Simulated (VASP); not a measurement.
# PtS₂: how does this run end? (excitations by TDDFT)

PtS₂, P-3m1 (no. 164), 3 atoms in the cell. PBE, TDDFT by the Casida equation; PAW potentials Pt_GW, S_GW (PBE set).

INCAR.step1:
```
ALGO = Normal ; CSHIFT = 0.1
EDIFF = 1E-7 ; ENCUT = 260
GGA = PE ; ISMEAR = 0
KPAR = 4 ; LASPH = True
LCHARG = False ; LWAVE = True
NBANDS = 27 ; NEDOS = 2000
PREC = Accurate ; SIGMA = 0.02
```

INCAR.step2:
```
ALGO = TDHF ; ANTIRES = 0
CSHIFT = 0.15 ; EDIFF = 1E-7
ENCUT = 260 ; ENCUTGW = 150
GGA = PE ; IBSE = 2
ISMEAR = 0 ; ISTART = 1
KPAR = 4 ; LADDER = False
LASPH = True ; LCHARG = False
LFXC = True ; LHARTREE = True
LWAVE = False ; NBANDS = 27
NBANDSO = 3 ; NBANDSV = 4
NBSEEIG = 4 ; NOMEGA = 1000
OMEGAMAX = 25 ; PREC = Accurate
PRECFOCK = Normal ; SIGMA = 0.02
```

KPOINTS:
```
Automatic mesh
0
Gamma
  6 6 4
  0 0 0
```

POSCAR:
```
PtS2
1.0
    3.5432000000      0.0000000000      0.0000000000
   -1.7716000000      3.0685012107      0.0000000000
    0.0000000000      0.0000000000      5.0388000000
Pt S
1 2
Direct
    0.0000000000      0.0000000000      0.0000000000
    0.6666666667      0.3333333333      0.7730000000
    0.3333333333      0.6666666667      0.2270000000
```

Commands (each step's output is kept before the next begins):
```
cat potpaw_PBE.64/Pt_GW/POTCAR potpaw_PBE.64/S_GW/POTCAR > POTCAR
cp INCAR.step1 INCAR
mpirun -np 4 vasp_std > vasp.out
cp INCAR.step2 INCAR
mpirun -np 4 vasp_std > vasp.out
```

## Answer

VASP stops with «WAVEDER is missing or contains insufficient number of bands for this calculation, which will result in incorrect transitions and dielectric function. You should redo the groundstate calculation with LOPTICS = .TRUE. If you wish to proceed anyway, you can set IDIOT = 0».

Cause: no orbital derivatives for the transition dipoles. LOPTICS writes the orbitals' derivatives to WAVEDER, and the transition dipoles are built from them.

Changes that mend it:
```
(step 1)
+ LOPTICS = True
```
